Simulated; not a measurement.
Crystal: Cu.

```
Cu
1.0
    -1.44279    1.44279    1.37608
     1.44279   -1.44279    1.37608
     1.44279    1.44279   -1.37608
Cu
1
Direct
  0.00000 0.00000 0.00000
```

This isn't the form of Cu at room conditions, which is fcc.

Base run:

```yaml
Program: an electronic-structure code
Functional: PBEsol
Potentials_or_basis: all-electron LAPW, inner shells corrected to Dirac's equation
Cutoff: 322 eV
Density_cutoff: 1288 eV
Basis_error_allowed: 0.001 eV/atom
k_mesh: 13 × 13 × 13
Occupations: fermi-dirac, width 0.05 eV
Spin: no spin polarisation
```

Its results: pressure -1.4 GPa.

Task: After a change of settings the same cell gave: pressure 3.1 GPa. Which change was it?
A. functional from PBEsol to LDA; potentials or basis from all-electron LAPW, inner shells corrected to Dirac's equation to all-electron LAPW, scalar-relativistic
B. potentials or basis from all-electron LAPW, inner shells corrected to Dirac's equation to all-electron LAPW, non-relativistic
C. functional from PBEsol to r2SCAN; potentials or basis from all-electron LAPW, inner shells corrected to Dirac's equation to all-electron LAPW, scalar-relativistic
D. potentials or basis from all-electron LAPW, inner shells corrected to Dirac's equation to all-electron PAW datasets made for the crystal

Result: B.

Not every run made on this cell is shown here.

Wall times: LDA band structure, 4.9 s; r2SCAN band structure, 5.7 s; PBEsol single point, 9.5 s; PBEsol band structure (3 runs), 11 to 14 s each. They ran on one thread of various AMD EPYC and Arm Neoverse processors. The times give a sense of scale, and aren't a controlled comparison. The hosts were shared, so the times are rough. The program was a development build.
